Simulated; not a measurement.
## A plane-wave run on ZrAg

The input, for the program (plane waves, PAW):

```yaml
crystal:
  lattice:
    - [3.489288, 0.0, 0.0]
    - [0.0, 3.489288, 0.0]
    - [0.0, 0.0, 6.643532]
  atoms:
    - { symbol: Ag, position: [0.0, 0.5, 0.105] }
    - { symbol: Ag, position: [0.5, 0.0, 0.895] }
    - { symbol: Zr, position: [0.0, 0.5, 0.645] }
    - { symbol: Zr, position: [0.5, 0.0, 0.355] }
  symmetry: { tolerance: 0.0003 }
kpoints:
  mp_grid: { grid: [10, 10, 5], shift: [0, 0, 0] }
  band_path:
    path:
      - [0.0, 0.0, 0.0]
      - [0.0, 0.5, 0.0]
      - [0.5, 0.5, 0.0]
      - [0.0, 0.0, 0.0]
      - [0.0, 0.0, 0.5]
      - [0.0, 0.5, 0.5]
      - [0.5, 0.5, 0.5]
      - [0.0, 0.0, 0.5]
      - [0.0, 0.5, 0.0]
      - [0.0, 0.5, 0.5]
      - [0.5, 0.5, 0.0]
    npoints: 6
magnetization:
  spin_polarized: false
scf:
  occupations: { method: fermi_dirac }
  lower_state_search: "off"
  max_iter: 200
hamiltonian:
  pseudopotentials: { kind: paw }
  xc: r2scan
basis:
  ecutwfc: 500
  fft_grid_basis: typed
output:
  forces: true
  stress: true
  eigenvalues: true
  bader: true
  populations: true
  elf: true
  write_potential: true
  volumetric_format: npy
  dos:
    e_range: [-12, 8]
    de: 0.05
    projected: { site_lists: { Ag: [Ag], Zr: [Zr] } }
checkpoint:
  read: saved_state
```

The saved state is an earlier solution for the same cell, perhaps on another mesh. 

Excerpt of what it printed:

```
SCF iter   1: F=-23598.4611 eV  Δρ=1.22e-3  dr2=3.93e-3  dr2_τ=1.79e-3
SCF iter   2: F=-23598.4632 eV  Δρ=6.78e-4  dr2=1.49e-3  dr2_τ=6.16e-5
SCF iter   3: F=-23598.4642 eV  Δρ=2.30e-4  dr2=1.20e-4  dr2_τ=4.20e-6
SCF iter   4: F=-23598.4642 eV  Δρ=1.12e-4  dr2=2.14e-5  dr2_τ=1.81e-6
SCF iter   5: F=-23598.4642 eV  Δρ=3.89e-5  dr2=9.11e-7  dr2_τ=1.75e-7
SCF iter   6: F=-23598.4642 eV  Δρ=9.67e-6  dr2=1.70e-7  dr2_τ=5.35e-9
SCF iter   7: F=-23598.4642 eV  Δρ=2.89e-6  dr2=7.45e-9  dr2_τ=6.34e-10
Free energy (F): -23598.4642 eV
Harris-Foulkes:  -23598.4642 eV  (|F-HF|=8.08e-10)
Internal energy: -23598.3895 eV  (E = F + TS)
E sigma→0 (E₀):  -23598.4268 eV
Entropy (-TS):   -0.0748 eV (-18.698 meV/atom)
Fermi energy:    15.5247 eV
--- Per-component energies (eV) ---
  E_band       = -781.2081
  E_kinetic    = 1716.3566
  E_local      = -6990.4256  (includes V_loc(G=0)·N_el)
  E_nonlocal   = 316.6792
  E_hartree    = 3036.0065
  E_xc         = -668.4284
  E_vxc        = -949.1338  (∫ρ·V_xc dr)
  E_paw        = -13782.4346  (= ΣΔE_a)
  E_vpaw       = -1010.0924  (= ΣTr[D̂ρ^β])
  E_aug_tail   = 0.0001  (compensation charges beyond the density's cutoff)
  E_vtau       = 63.4004  (kinetic-family band-sum trace: ∫τ·v_τ [+ j·A + Jᵃ·Aᵃ] dr)
  E_ewald      = -7224.7951
  E_core_change = -1.3481  (= ΣΔE_core)
  E_smearing   = -0.0748  (= −TS)
--- Forces (eV/Å), atoms counted from 1 ---
  atom   1  Ag     0.0000     0.0000     0.3488
  atom   2  Ag     0.0000     0.0000    -0.3488
  atom   3  Zr     0.0000     0.0000     0.0027
  atom   4  Zr     0.0000     0.0000    -0.0027
--- Stress (GPa, compression-positive) ---
       -1.1884       0.0000       0.0000
        0.0000      -1.1884       0.0000
        0.0000       0.0000      -0.8351
  P = ⅓ Tr σ = -1.0707 GPa (-10.707 kbar)
--- Löwdin populations: 4 sites ---
  site symbol       q [e]
     0     Ag     18.7619
     1     Ag     18.7619
     2     Zr     11.9629
     3     Zr     11.9629
  spilling = 0.0089 (of n_electrons = 62.0000)
```

Origin: a database entry at a rescaled volume.

Timing: the run behind this (4 atoms in its input) needed 61 s on one thread (processor not recorded). The program was a development build.
